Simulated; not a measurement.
## Zr$_{8}$O$_{17}$: course of a relaxation

The calculation used DFT PBEsol, scalar-relativistic, plane waves, PAW. (420 eV cutoff, 2×2×2 k-mesh, shifted by half a step, Gaussian smearing of 0.01 eV, no spin polarisation)

What was changed: O interstitial, charge -2, atoms relaxed at the host's cell.

In a supercell of 25 atoms the defect feels its periodic images.

Spin polarisation was left out.

Command:

```bash
dft run input.yaml --threads 4 --pin off --max-ram 10240MiB --backend cpu --events-out ev --progress --plain --runs-dir out
```

Input:

```yaml
crystal:
  lattice:
    - [4.2511893084, 0.0, 5.2149190314]
    - [-5.1282203869, 5.2112696551, 0.0073855387]
    - [-5.1282203869, -5.2112696551, 0.0073855387]
  atoms:
    - { symbol: Zr, position: [0.7779948836, 0.0015846611, 0.0620637376] }
    - { symbol: Zr, position: [0.7776532586, 0.4983854139, 0.5215826163] }
    - { symbol: Zr, position: [0.2689294043, 0.5484827826, -0.007310547] }
    - { symbol: Zr, position: [0.28901133, 0.0499893725, 0.5205978123] }
    - { symbol: Zr, position: [0.725931996, 0.9475552016, 0.5064413572] }
    - { symbol: Zr, position: [0.7056946529, 0.4460311111, 0.9780440836] }
    - { symbol: Zr, position: [0.2167917574, 0.4943475969, 0.4370603523] }
    - { symbol: Zr, position: [0.2152483058, 0.9945311653, 0.9776030561] }
    - { symbol: O, position: [0.8576180977, 0.9749002033, 0.824005737] }
    - { symbol: O, position: [0.8969983182, 0.5406611769, 0.3009242999] }
    - { symbol: O, position: [0.3787856835, 0.8150484111, 0.5073199589] }
    - { symbol: O, position: [0.3072760458, 0.2958255461, 0.9206441895] }
    - { symbol: O, position: [0.0240801825, 0.3556467012, 0.1061490182] }
    - { symbol: O, position: [0.0272979549, 0.8693316869, 0.6169453463] }
    - { symbol: O, position: [0.47096327, 0.8790203302, 0.1394698589] }
    - { symbol: O, position: [0.4697541015, 0.386845437, 0.6215811991] }
    - { symbol: O, position: [0.5242885167, 0.6173584197, 0.3603529492] }
    - { symbol: O, position: [0.5251239346, 0.1093032987, 0.8782664082] }
    - { symbol: O, position: [0.9710288928, 0.1405026341, 0.3927041793] }
    - { symbol: O, position: [0.9677837234, 0.6269835754, 0.882105598] }
    - { symbol: O, position: [0.6154793764, 0.6806987155, -0.0083869808] }
    - { symbol: O, position: [0.6796982358, 0.1951085261, 0.5756137389] }
    - { symbol: O, position: [0.1372375205, 0.5209852881, 0.6752277536] }
    - { symbol: O, position: [0.0968255807, -0.0488670223, 0.2021508116] }
    - { symbol: O, position: [0.4872946447, 0.245064251, 0.2464227583] }
  host:
    lattice:
      - [5.1282203869, 0.0, -0.0073855387]
      - [0.0, 5.2112696551, 0.0]
      - [-0.8770310784, 0.0, 5.2223045701]
    atoms:
      - { symbol: Zr, position: [0.7228105562, 0.9567594714, 0.7906139649] }
      - { symbol: Zr, position: [0.7228105562, 0.5432405286, 0.2906139649] }
      - { symbol: Zr, position: [0.2771894438, 0.4567594714, 0.7093860351] }
      - { symbol: Zr, position: [0.2771894438, 0.0432405286, 0.2093860351] }
      - { symbol: O, position: [0.0700315844, 0.1634255222, 0.8412436011] }
      - { symbol: O, position: [0.0700315844, 0.3365744778, 0.3412436011] }
      - { symbol: O, position: [0.5513872818, 0.2577276877, 0.0203395978] }
      - { symbol: O, position: [0.4486127182, 0.7577276877, 0.4796604022] }
      - { symbol: O, position: [0.5513872818, 0.2422723123, 0.5203395978] }
      - { symbol: O, position: [0.4486127182, 0.7422723123, 0.9796604022] }
      - { symbol: O, position: [0.9299684156, 0.6634255222, 0.6587563989] }
      - { symbol: O, position: [0.9299684156, 0.8365744778, 0.1587563989] }
total_charge: -2
basis:
  ecutwfc: 420
  xc_grid: 2
kpoints:
  mp_grid: { grid: [2, 2, 2], shift: [0.5, 0.5, 0.5] }
hamiltonian:
  xc: pbesol
scf:
  occupations: { method: gaussian, width: 0.01 }
output:
  forces: true
  stress: false
  eigenvalues: true
  charged_corrections:
    defect_position: [0.5, 0.25, 0.25]
    epsilon: [[23.2166, 0.0, 1.1987], [0.0, 21.3868, 0.0], [1.1987, 0.0, 17.0429]]
  write_density: true
  write_potential: true
  elf: true
  volumetric_format: npy
relax:
  adjacent_minimum: "off"
  f_tol: 0.025
  max_steps: 45
```

F is the free energy.

Steps:

```csv
step,F − F(1) (eV),largest force component (eV/Å)
1,0.0000,1.956
2,-0.6351,0.462
3,-0.6676,0.759
4,-0.8497,0.357
5,-0.9691,0.299
6,-0.9225,1.091
7,-1.0086,0.141
8,-1.0303,0.075
9,-1.0383,0.019
10,-1.0383,0.019
11,-1.0380,0.076
12,-1.0387,0.044
13,-1.0390,0.006
14,-1.0390,0.006
```

Relaxed structure:

```yaml
crystal:
  lattice:
    - [4.25119, 0.00000, 5.21492]
    - [-5.12822, 5.21127, 0.00739]
    - [-5.12822, -5.21127, 0.00739]
  atoms:
    - { symbol: Zr, position: [0.77720, 0.00148, 0.05984] }
    - { symbol: Zr, position: [0.77209, 0.49581, 0.52589] }
    - { symbol: Zr, position: [0.26518, 0.54782, 0.98350] }
    - { symbol: Zr, position: [0.30837, 0.06045, 0.49894] }
    - { symbol: Zr, position: [0.74430, 0.95422, 0.51102] }
    - { symbol: Zr, position: [0.70674, 0.45252, 0.97144] }
    - { symbol: Zr, position: [0.21893, 0.49382, 0.43296] }
    - { symbol: Zr, position: [0.23047, 0.01316, 0.99562] }
    - { symbol: O, position: [0.86465, 0.97032, 0.82884] }
    - { symbol: O, position: [0.85465, 0.48870, 0.28766] }
    - { symbol: O, position: [0.38354, 0.81735, 0.49997] }
    - { symbol: O, position: [0.31898, 0.30290, 0.92671] }
    - { symbol: O, position: [0.02491, 0.36375, 0.10042] }
    - { symbol: O, position: [0.02967, 0.87445, 0.60370] }
    - { symbol: O, position: [0.48077, 0.88889, 0.14698] }
    - { symbol: O, position: [0.47829, 0.39896, 0.63242] }
    - { symbol: O, position: [0.52839, 0.62101, 0.35927] }
    - { symbol: O, position: [0.52926, 0.11416, 0.88254] }
    - { symbol: O, position: [0.98309, 0.14677, 0.38512] }
    - { symbol: O, position: [0.97293, 0.63275, 0.87472] }
    - { symbol: O, position: [0.60126, 0.68027, 0.97979] }
    - { symbol: O, position: [0.72353, 0.20981, 0.60661] }
    - { symbol: O, position: [0.14429, 0.53253, 0.66892] }
    - { symbol: O, position: [0.05662, 0.89624, 0.18906] }
    - { symbol: O, position: [0.41669, 0.22715, 0.28563] }
```

The run converged. The run took 71 s on 4 threads of Arm Neoverse V2, on a shared host, peak memory 0.95 GiB.